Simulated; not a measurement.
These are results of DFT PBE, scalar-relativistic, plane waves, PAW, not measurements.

Cutoff 420 eV; k points 14×14×10 on the computed 4-atom cell (Γ-centred); Gaussian smearing, width 0.10 eV; no spin polarisation.

```
CELL_PARAMETERS angstrom
1.95059 -2.26320 0.00000
1.95059 2.26320 0.00000
0.00000 0.00000 4.87312
ATOMIC_POSITIONS crystal
Nb 0.75000 0.25000 0.25118
Nb 0.25000 0.75000 0.74882
H 0.25000 0.25000 0.00000
H 0.75000 0.75000 0.00000
```

(1) Is this geometry at equilibrium? Which atom feels the largest force?

(2) Give all forces and the stress.

Results:

(1) It isn't. Atom 1 (Nb) feels (0.00, 0.00, 2.14) eV/Å, 2.135 eV/Å in size, and symmetry-related atoms feel the same size.

(2)
| atom | Fx | Fy | Fz |
| --- | --- | --- | --- |
| Nb1 | 0.000 | 0.000 | 2.135 |
| Nb2 | 0.000 | 0.000 | -2.135 |
| H3 | 0.000 | 0.000 | 0.000 |
| H4 | 0.000 | 0.000 | 0.000 |
Stress (GPa, compression positive):
```
-5.17  0.00  0.00
 0.00  7.35  0.00
 0.00  0.00 -0.61
```

The PBE single point behind this (4 atoms in its input) took 13 s of wall time on one thread (processor not recorded). Command: `dft run input.yaml --threads 1 --pin off --max-ram 1331MiB --backend cpu --events-out ev --progress --plain --runs-dir out`. The program was a development build.
